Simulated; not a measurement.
# ZnPt (P4/mmm): further runs

Aim: see how the results for ZnPt move with the level of theory and the settings. Levels: revPBE, BLYP, r2SCAN. Tasks: band structure.

All numbers are computed with an electronic-structure code; they aren't measurements. Logs are shortened: lines on timing, memory, paths and dates and some standing lists are left out, and cuts for length are marked.

### Step 1. The structure

The structure is tetragonal, space group P4/mmm (No. 123). The conventional cell has a = 2.864 Å, b = 2.864 Å, c = 3.510 Å, α = 90.00°, β = 90.00°, γ = 90.00°. Pt (site symmetry 4/mmm) has 8 Zn at 2.68 Å and 4 Pt at 2.86 Å as nearest neighbours. Zn (site symmetry 4/mmm) has 8 Pt at 2.68 Å and 4 Zn at 2.86 Å as nearest neighbours.

### Step 2. Band structure, revPBE

input.yaml reads:

```yaml
crystal:
  lattice:
    - [2.864, 0.0, 0.0]
    - [0.0, 2.864, 0.0]
    - [0.0, 0.0, 3.51]
  atoms:
    - { symbol: Pt, position: [0.0, 0.0, 0.0] }
    - { symbol: Zn, position: [0.5, 0.5, 0.5] }
hamiltonian:
  xc: revpbe
  pseudopotentials: { kind: paw }
kpoints:
  mp_grid: { grid: [9, 9, 8] }
  band_path:
    path:
      - [[0.0, 0.0, 0.0], [0.0, 0.5, 0.0], [0.5, 0.5, 0.0], [0.0, 0.0, 0.0], [0.0, 0.0, 0.5], [0.0, 0.5, 0.5], [0.5, 0.5, 0.5], [0.0, 0.0, 0.5]]
      - [[0.0, 0.5, 0.0], [0.0, 0.5, 0.5]]
      - [[0.5, 0.5, 0.0], [0.5, 0.5, 0.5]]
    npoints: 14
scf:
  occupations: { method: fermi_dirac, width: 0.05 }
  n_extra_bands: 6
output:
  forces: true
  stress: true
  eigenvalues: true
  fatbands: false
```

Potentials or basis: built-in PAW.

The run is started by

```
$ dft run input.yaml --threads 2 --pin off --max-ram 5632MiB --backend cpu --events-out ev --progress --plain --runs-dir out
```

Log:

```text
Warning: RAYON_NUM_THREADS=2 ignored (pool sized by the plan → 2); use --threads N
scf.n_extra_bands = 6 over 15 filled bands (N_el = 30.0): the run solves 21 bands
Engine: dft, aarch64-unknown-linux-gnu
Pseudopotentials: kind: paw
Pseudopotential: Pt, paw, valence charge 18, recommended cutoff 420 eV (normal), Pt.paw
Pseudopotential: Zn, paw, valence charge 12, recommended cutoff 420 eV (normal), Zn.paw
Functional definition: revPBE
  parameter kappa = 1.245
  parameter beta = 0.06672455060314922
  exchange = pbe_x(kappa = kappa, mu = beta*pi^2/3)
  correlation = pbe_c(beta = beta)
Crystal: 2 atoms, lattice volume = 28.791 Å³
Basis set: ecut = 420 eV, 559 PW (Γ), exchange–correlation on 40×40×48 points (8 copies of the dense FFT grid, shifted against one another)
Bands: 21, of which v1, the nominal top of the filled ones, is band 15 counted from 1 (14 counted from 0)
Symmetry: 16 space group operations
Space group: P4/mmm (ITA 123), of the structure as read, at distance tolerance 3.1e-5 Å
k-points: 75 of 648
Non-local potential: Pt, projectors of the file, l = 0: 3, l = 1: 2, l = 2: 2, l = 3: 1
Non-local potential: Zn, projectors of the file, l = 0: 2, l = 1: 2, l = 2: 3, l = 3: 1
PAW form: soft (Blöchl's): semilocal exchange-correlation on the pseudo side does not see the compensation charge
PAW frozen core: Pt, regenerated for the run's functional, and the local potential with it (the file was generated under x = pbe(κ = 0.804, μ = 0.2195149727645171), c = pbe(β = 0.06672455060314922))
PAW frozen core: Zn, regenerated for the run's functional, and the local potential with it (the file was generated under x = pbe(κ = 0.804, μ = 0.2195149727645171), c = pbe(β = 0.06672455060314922))
PAW one-centre angular grid: Pt, 590 points (default); XC on 64 Gauss nodes
PAW one-centre angular grid: Zn, 590 points (default); XC on 64 Gauss nodes
Initial density: superposition of atomic densities (neutral atoms: chi_scale 0, normalization atom), corrected by the library's trained network
Initial wavefunctions: pseudopotential atomic-orbital guess
Functional: x = revpbe(κ = 1.245, μ = 0.2195149727645171), c = pbe(β = 0.06672455060314922)
SCF iter   1: F=—  HF=-15856.801710 eV  |F-HF|=—  |Δ(HF+E_count)|=         —  Δρ=4.28e-3  dr2=1.99e-3  ethr=1.77e-3  ⟨swp⟩=5.2  Hψ=6720  notcnv=0  defer=5
preconditioner: auto → none  [metal: Δε(μ)=0.111 eV  Ē_g=14.087 eV  σ=0.050 eV  W_gap=0.49  n_scr=6 (ndim 8)  ℏωp=32.5 eV  f_vac=0.000  D(μ)=0.44/eV (n_scr^D=0)  sad-step TF]
SCF iter   2: F=—  HF=-15856.802518 eV  |F-HF|=—  |Δ(HF+E_count)|=   8.09e-4  Δρ=1.79e-3  dr2=3.91e-4  ethr=6.63e-6  ⟨swp⟩=2.1  Hψ=2951  notcnv=0  defer=55
SCF iter   3: F=—  HF=-15856.802506 eV  |F-HF|=—  |Δ(HF+E_count)|=   1.26e-5  Δρ=7.82e-4  dr2=5.80e-5  ethr=1.30e-6  ⟨swp⟩=2.5  Hψ=2476  notcnv=0  defer=55
SCF iter   4: F=—  HF=-15856.802510 eV  |F-HF|=—  |Δ(HF+E_count)|=   4.33e-6  Δρ=1.14e-4  dr2=1.21e-6  ethr=1.93e-7  ⟨swp⟩=2.3  Hψ=2290  notcnv=0  defer=55
iter 5 did not close the SCF: its close was put off for the readings that it lacked (scf_convergence_deferred on its scf_iter line)
SCF iter   5: F=-15856.802512 eV  HF=-15856.802512 eV  |F-HF|=2.73e-8  |Δ(HF+E_count)|=   1.38e-6  Δρ=1.73e-5  dr2=4.95e-8  ethr=4.03e-9  ⟨swp⟩=2.0  Hψ=2193  notcnv=0  defer=55
SCF iter   6: F=-15856.802512 eV  HF=-15856.802512 eV  |F-HF|=1.77e-9  |Δ(HF+E_count)|=   5.01e-8  Δρ=5.08e-6  dr2=4.73e-9  ethr=1.65e-10  ⟨swp⟩=5.7  Hψ=6489  notcnv=0
SCF 1 converged in 6 iterations: F = -15856.802512 eV  dr2 = 4.73e-9
NSCF: frozen V_eff on 129 k-points
SCF converged after 6 iterations
Free energy (F): -15856.802512 eV
Harris-Foulkes:  -15856.802512 eV  (|F-HF|=1.77e-9)
Internal energy: -15856.798977 eV  (E = F + TS)
E sigma→0 (E₀):  -15856.800744 eV
Entropy (-TS):   -0.003535 eV (-1.768 meV/atom)
Fermi energy:    18.051830 eV
--- Per-component energies (eV) ---
  E_band       = -83.453361
  E_kinetic    = 770.816457
  E_local      = -3003.568515  (includes V_loc(G=0)·N_el)
  E_nonlocal   = 811.947147
  E_hartree    = 1188.147546
  E_xc         = -400.708003
  E_vxc        = -356.196272  (∫ρ·V_xc dr)
  E_paw        = -11294.290456  (= ΣΔE_a)
  E_vpaw       = -682.746224  (= ΣTr[D̂ρ^β])
  E_aug_tail   = -0.000146  (compensation charges beyond the density's cutoff)
  E_ewald      = -3929.059090
  E_core_change = -0.083917  (= ΣΔE_core)
  E_smearing   = -0.003535  (= −TS)
  E_closure    = 0.000000  (closes the sum)
  Σ components = -15856.802512   (vs F -15856.802512, Δ=0.00e0)
--- Forces (eV/Å), atoms counted from 1 ---
  atom   1  Pt    -0.00000000     0.00000000     0.00000000
  atom   2  Zn     0.00000000    -0.00000000    -0.00000000
  max |Σ_I F_I| component: 3.57e-29 eV/Å
--- Stress (GPa, compression-positive) ---
        5.926287      -0.000000      -0.000000
       -0.000000       5.926287      -0.000000
       -0.000000      -0.000000       4.902575
  P = ⅓ Tr σ = 5.5850 GPa (55.850 kbar)
--- Band table (eV; the first three rows and the last of 75) ---
  k-point 0: bands = ["-80.1795", "-34.4430", "-34.3594", "-34.3594", "7.6792", "10.3310", "10.3807", "11.1270", "11.1270", "11.3517", "13.4614", "14.0526", "16.5121", "16.5121", "17.0792", "20.4994", "26.4315", "26.4315", "26.9410", "33.0429", "33.5205"]
  k-point 1: bands = ["-80.1794", "-34.4455", "-34.3593", "-34.3593", "7.9079", "10.3853", "10.4203", "11.1417", "11.1417", "11.3583", "13.4167", "13.9725", "16.3676", "16.3676", "17.0689", "19.4285", "26.8724", "26.8724", "28.3982", "32.2639", "33.3854"]
  k-point 2: bands = ["-80.1793", "-34.4513", "-34.3590", "-34.3590", "8.5702", "10.5176", "10.5214", "11.1791", "11.1791", "11.3743", "13.3032", "13.6412", "16.0408", "16.0408", "17.0441", "17.6550", "28.0832", "28.0832", "31.2339", "31.3337", "33.0176"]
  k-point 74: bands = ["-80.1657", "-34.5139", "-34.5137", "-34.4262", "10.6822", "10.8352", "10.8635", "11.4237", "11.5489", "12.4961", "12.8576", "13.0764", "16.6986", "17.8921", "20.9607", "21.7863", "22.6632", "23.6052", "25.1016", "26.0063", "26.1672"]
```

It took 1.9 s on 2 threads of Arm Neoverse V2, shared host; peak memory 0.33 GiB.

Results:

```
Free energy            : -15856.8025 eV
Pressure               : 5.6 GPa
Band gap on the k mesh : none (metal or under the smearing width)
```

Levels at the corners of the path, in eV from the Fermi level:
```csv
point,band 12,band 13,band 14,band 15,band 16,band 17,band 18,band 19
Γ,-4.00,-1.54,-1.54,-0.97,2.45,8.38,8.38,8.89
X,-4.27,-4.13,-2.67,-1.64,1.15,9.09,9.69,11.43
M,-2.59,-2.59,-0.39,-0.39,0.16,5.06,5.59,9.14
Γ,-4.00,-1.54,-1.54,-0.97,2.45,8.38,8.38,8.89
Z,-4.93,-2.43,-2.43,-1.94,-1.04,12.27,13.71,13.71
R,-2.12,-1.88,-1.61,-1.30,-1.24,3.08,4.20,13.59
A,-5.10,-1.32,0.17,2.79,5.11,5.11,5.47,6.98
Z,-4.93,-2.43,-2.43,-1.94,-1.04,12.27,13.71,13.71
X,-4.27,-4.13,-2.67,-1.64,1.15,9.09,9.69,11.43
R,-2.12,-1.88,-1.61,-1.30,-1.24,3.08,4.20,13.59
M,-2.59,-2.59,-0.39,-0.39,0.16,5.06,5.59,9.14
A,-5.10,-1.32,0.17,2.79,5.11,5.11,5.47,6.98
```

Caveat: spin-orbit coupling is left out, which moves the levels of the heavy elements; the PAW data sets come from PBE, with cores solved anew for the run's functional, which leaves a small shift of forces and pressure.

### Step 3. Band structure, BLYP

input.yaml: that of step 2 with these lines changed.

```diff
@@ -9,3 +9,3 @@
 hamiltonian:
-  xc: revpbe
+  xc: blyp
   pseudopotentials: { kind: paw }
@@ -26,2 +26,6 @@
   eigenvalues: true
-  fatbands: false
+  fatbands: true
+  write_density: true
+  write_potential: true
+  elf: true
+  volumetric_format: npy
```

Potentials or basis: built-in PAW.

The run is started by

```
$ dft run input.yaml --threads 2 --pin off --max-ram 5632MiB --backend cpu --events-out ev --progress --plain --runs-dir out
```

It took 2.5 s on 2 threads of Arm Neoverse V2, shared host; peak memory 0.35 GiB.

The run converged. Its results:

* Free energy: -15878.4892 eV
* Pressure: 12.8 GPa
* Band gap on the k mesh: none (metal or under the smearing width)

Stress tensor (GPa, compression positive):
```
13.25  0.00  0.00
 0.00 13.25  0.00
 0.00  0.00 11.96
```

Levels at the corners of the path, in eV from the Fermi level:
```
point  band 12  band 13  band 14  band 15  band 16  band 17  band 18  band 19
    Γ    -4.05    -1.59    -1.59    -1.03     2.48     8.32     8.32     8.70
    X    -4.27    -4.19    -2.70    -1.68     1.10     9.22     9.78    11.35
    M    -2.65    -2.65    -0.28    -0.28     0.12     5.00     5.30     9.03
    Γ    -4.05    -1.59    -1.59    -1.03     2.48     8.32     8.32     8.70
    Z    -4.93    -2.47    -2.47    -1.98    -1.09    12.57    13.55    13.55
    R    -2.17    -1.73    -1.66    -1.29    -1.13     3.00     4.02    13.33
    A    -5.08    -1.37     0.13     2.45     5.24     5.24     5.67     6.82
    Z    -4.93    -2.47    -2.47    -1.98    -1.09    12.57    13.55    13.55
    X    -4.27    -4.19    -2.70    -1.68     1.10     9.22     9.78    11.35
    R    -2.17    -1.73    -1.66    -1.29    -1.13     3.00     4.02    13.33
    M    -2.65    -2.65    -0.28    -0.28     0.12     5.00     5.30     9.03
    A    -5.08    -1.37     0.13     2.45     5.24     5.24     5.67     6.82
```

Caveat: spin-orbit coupling is left out, which moves the levels of the heavy elements; the PAW data sets come from PBE, with cores solved anew for the run's functional, which leaves a small shift of forces and pressure.

### Step 4. Band structure, r2SCAN

input.yaml: that of step 3 with these lines changed.

```diff
@@ -9,3 +9,3 @@
 hamiltonian:
-  xc: blyp
+  xc: r2scan
   pseudopotentials: { kind: paw }
@@ -26,3 +26,3 @@
   eigenvalues: true
-  fatbands: true
+  fatbands: false
   write_density: true
```

The run is started by

```
$ dft run input.yaml --threads 2 --pin off --max-ram 5632MiB --backend cpu --events-out ev --progress --plain --runs-dir out
```

It took 5 s on 2 threads of Arm Neoverse V2, shared host; peak memory 0.41 GiB.

It converged, with:

* Free energy: -15863.7174 eV
* Pressure: -3.2 GPa
* Band gap on the k mesh: none (metal or under the smearing width)

Stress tensor (GPa, compression positive):
```
-2.76  0.00  0.00
 0.00 -2.76  0.00
 0.00  0.00 -4.01
```

Levels at the corners of the path, in eV from the Fermi level:
```tsv
point	band 12	band 13	band 14	band 15	band 16	band 17	band 18	band 19
Γ	-4.21	-1.66	-1.66	-1.09	2.59	8.85	8.85	9.38
X	-4.46	-4.21	-2.84	-1.75	1.22	9.58	10.03	12.01
M	-2.77	-2.77	-0.37	-0.37	0.19	5.31	5.99	9.69
Γ	-4.21	-1.66	-1.66	-1.09	2.59	8.85	8.85	9.38
Z	-5.13	-2.57	-2.57	-2.07	-1.16	12.72	14.43	14.43
R	-2.28	-1.88	-1.74	-1.34	-1.27	3.22	4.50	14.32
A	-5.34	-1.43	0.20	3.16	5.28	5.28	5.71	7.35
Z	-5.13	-2.57	-2.57	-2.07	-1.16	12.72	14.43	14.43
X	-4.46	-4.21	-2.84	-1.75	1.22	9.58	10.03	12.01
R	-2.28	-1.88	-1.74	-1.34	-1.27	3.22	4.50	14.32
M	-2.77	-2.77	-0.37	-0.37	0.19	5.31	5.99	9.69
A	-5.34	-1.43	0.20	3.16	5.28	5.28	5.71	7.35
```

Caveat: spin-orbit coupling is left out, which moves the levels of the heavy elements; the PAW data sets come from PBE, with cores solved anew for the run's functional, which leaves a small shift of forces and pressure.

### Step 5. Summary

```csv
level,cutoff (eV),gap on the mesh (eV),pressure (GPa)
revPBE,420,none,5.6
BLYP,420,none,12.8
r2SCAN,500,none,-3.2
```

Alike in all rows: task band structure; potentials or basis built-in PAW; no spin polarisation; cell as given; k mesh 9 × 9 × 8; smearing fermi-dirac 0.05 eV.

Every run on the cell as given and a fine mesh finds a metal. The pressure there spans -3.2 GPa (r2SCAN) to 12.8 GPa (BLYP); a positive pressure means that this level wants a larger cell, a negative one a smaller.

Caveats: spin-orbit coupling is left out, which moves the levels of the heavy elements; the PAW data sets come from PBE, with cores solved anew for the run's functional, which leaves a small shift of forces and pressure.

Absolute energies hang on the potentials; compare differences alone.
